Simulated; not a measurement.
Crystal: TiPt.

```
Pt Ti
1.0
     3.19200    0.00000    0.00000
     0.00000    3.19200    0.00000
     0.00000    0.00000    3.19200
Pt Ti
1 1
Direct
  0.00000 0.00000 0.00000
  0.50000 0.50000 0.50000
```

* Program: an electronic-structure code
* Task: relaxation of cell and atoms
* Functional: BLYP
* Dispersion: D3(BJ)
* Potentials or basis: built-in PAW
* Cutoff: 420 eV (not typed: the program's choice for these potentials)
* k mesh: 8 × 8 × 8
* Occupations: fermi-dirac, width 0.05 eV
* Spin: no spin polarisation

At the start: volume 16.26 Å³/atom.

Where does the relaxation end?

It ends after 4 steps and the volume is 15.30 Å³/atom (-5.9 %); space group Pm-3m (No. 221, to 0.05 Å).

Step by step:
| step | energy change (eV) | largest force (eV/Å) | volume (Å³) |
| --- | --- | --- | --- |
| 1 | 0.0000 | 0.0000 | 32.52 |
| 2 | -0.0675 | 0.0000 | 30.89 |
| 3 | -0.0693 | 0.0000 | 30.60 |
| 4 | -0.0686 | 0.0000 | 30.60 |

Final structure:
```xyz
2
Lattice="3.1279 0.0000 0.0000 0.0000 3.1279 0.0000 0.0000 0.0000 3.1279" Properties=species:S:1:pos:R:3 pbc="T T T"
Pt    0.0000    0.0000    0.0000
Ti    1.5640    1.5640    1.5640
```

Caveat: the plane-wave basis is chosen anew once the cell has moved, so the energies of steps on either side of that aren't comparable; pairwise dispersion overbinds metals, which lowers pressure and volume; the PAW data sets come from PBE, with cores solved anew for the run's functional, which leaves a small shift of forces and pressure.

Timing: the BLYP+D3(BJ) cell relaxation behind this (2 atoms in its input) needed 12 s of wall time on 2 threads of Intel Xeon at 2.5 GHz (Skylake/Cascade Lake), with a peak memory of 0.36 GiB. The command was `dft run input.yaml --threads 2 --pin off --max-ram 5632MiB --backend cpu --events-out ev --progress --plain --runs-dir out`. The host was shared, so the time is rough. The program was a development build.
